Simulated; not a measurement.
Set up this calculation, as the native input.

```
Task                : relaxation of the atoms
Functional          : PBE
Potentials or basis : built-in PAW
Cutoff              : 420 eV (not typed: the program's choice for these potentials)
k mesh              : 5 × 7 × 5
Occupations         : fermi-dirac, width 0.05 eV
Spin                : no spin polarisation
```

The system is NbRh.

```
Rh Nb
1.0
     4.51000    0.00000    0.00000
     0.00000    2.81300    0.00000
     0.00000    0.00000    4.80800
Rh Nb
2 2
Direct
  0.75000 0.50000 0.32800
  0.25000 0.50000 0.67200
  0.75000 0.00000 0.81800
  0.25000 0.00000 0.18200
```

These files were run (other wordings do the same):

input.yaml

```yaml
crystal:
  lattice:
    - [4.51, 0.0, 0.0]
    - [0.0, 2.813, 0.0]
    - [0.0, 0.0, 4.808]
  atoms:
    - { symbol: Rh, position: [0.75, 0.5, 0.328] }
    - { symbol: Rh, position: [0.25, 0.5, 0.672] }
    - { symbol: Nb, position: [0.75, 0.0, 0.818] }
    - { symbol: Nb, position: [0.25, 0.0, 0.182] }
hamiltonian:
  xc: pbe
  pseudopotentials: { kind: paw }
kpoints:
  mp_grid: { grid: [5, 7, 5] }
scf:
  occupations: { method: fermi_dirac, width: 0.05 }
output:
  forces: true
  stress: true
  eigenvalues: true
relax:
  f_tol: 0.01
  max_steps: 40
```

Potentials or basis: built-in PAW.

The run is started by

```bash
$ dft run input.yaml --threads 2 --pin off --max-ram 5632MiB --backend cpu --events-out ev --progress --plain --runs-dir out
```

Results of the run:

```json
{
  "Energy gained by relaxing": "19.5 meV/atom",
  "Ionic steps": "5",
  "Pressure after relaxing": "11.0 GPa",
  "Band gap on the k mesh": "none (metal or under the smearing width)"
}
```

Caveat: the thresholds are loose for stress.

It took 9.1 s on 2 threads of Arm Neoverse V2, with other jobs on the host, peak memory 0.35 GiB.
